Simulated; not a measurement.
Crystal: CuO.

```
Cu O
1.0
     0.18960   -2.17229   -2.04314
    -2.01972    0.10630   -1.95984
     2.38320    2.28584   -4.38944
Cu O
2 2
Direct
  0.45623 0.53069 0.48541
  0.97428 0.98587 0.02436
  0.80166 0.74472 0.73928
  0.26782 0.23873 0.25095
```

The cell comes from a database or a generator and needn't be the stable form of this composition.

Program: an electronic-structure code. Alike in all runs: potentials or basis built-in PAW; no spin polarisation; cell as given; cutoff (eV) 420; smearing fermi-dirac 0.05 eV.

Task: Order these runs on this cell by their pressure, lowest first.
A. level LDA+U; U Cu d U = 4.5 eV; k mesh 10 × 10 × 5; points for each segment of the path 14; hubbard projectors ortho-atomic (the default); double counting fll (the default)
B. level PBE; k mesh 17 × 18 × 9
C. level PBE+U; U Cu d U = 4.5 eV; k mesh 10 × 10 × 5; points for each segment of the path 14; hubbard projectors ortho-atomic (the default); double counting fll (the default)

Result: A (-16.1 GPa), B (-3.6 GPa), C (-1.1 GPa).

Caveats: the run has no spin polarisation; U without spin polarisation on a metal has little footing (some runs); the PAW data sets come from PBE, with cores solved anew for the run's functional, which leaves a small shift of forces and pressure (some runs).

Wall time of the runs with 4 atoms in the input: PBE+U band structure, 34 s on 2 threads of Arm Neoverse V2; LDA+U band structure, 41 s on 2 threads of Arm Neoverse V1; PBE single point, 1.7 min on 2 threads of Arm Neoverse V1. This isn't a like-for-like benchmark. The hosts were shared with other jobs. The program was a development build.
